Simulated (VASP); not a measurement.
The numbers below are computed, except where a source is named.
# Response to an epitaxial strain: what a shortcut costs

The shortcut: only the atoms relax, so c stays. The error is the difference from a run with the tightest settings of the same material, so other plain settings of the shortcut have their share in it. Wanted: D ln c / d ln a, c relaxed at each in-plane lattice within 0.03 d ln c / d ln a; biaxial modulus within 3 %.

| Material | Functional | D ln c / d ln a, c relaxed at each in-plane lattice: error (d ln c / d ln a) | Biaxial modulus: error | Worst error over its tolerance |
|---|---|---|---|---|
| BP (F-43m) | PBEsol | 0.466 | 9.8 % | 16 |
| BeSe (F-43m) | PBE | 0.771 | 28 % | 26 |
| AgI (P6_3mc) | PBE | 1.010 | 60 % | 34 |
| NaI (Fm-3m) | PBE | 0.530 | 12 % | 18 |
| SiC (F-43m) | PBE | 0.663 | 20 % | 22 |
| Be (P6_3/mmc) | PBE | 0.057 | 0.047 % | 1.9 |

6 of the 6 shortcut inputs miss the tolerance; the largest miss is AgI (P6_3mc), at 34 times it.

Wall times: PBE relaxation (5 runs, 2 to 8 atoms), 5.9 min to 1.7 h each; PBEsol relaxation (8 atoms), 42 min. They ran on 4 MPI ranks of various AMD EPYC and Intel Xeon processors. Each time covers all that its run computed. The hosts were shared with other jobs, which can slow a run.
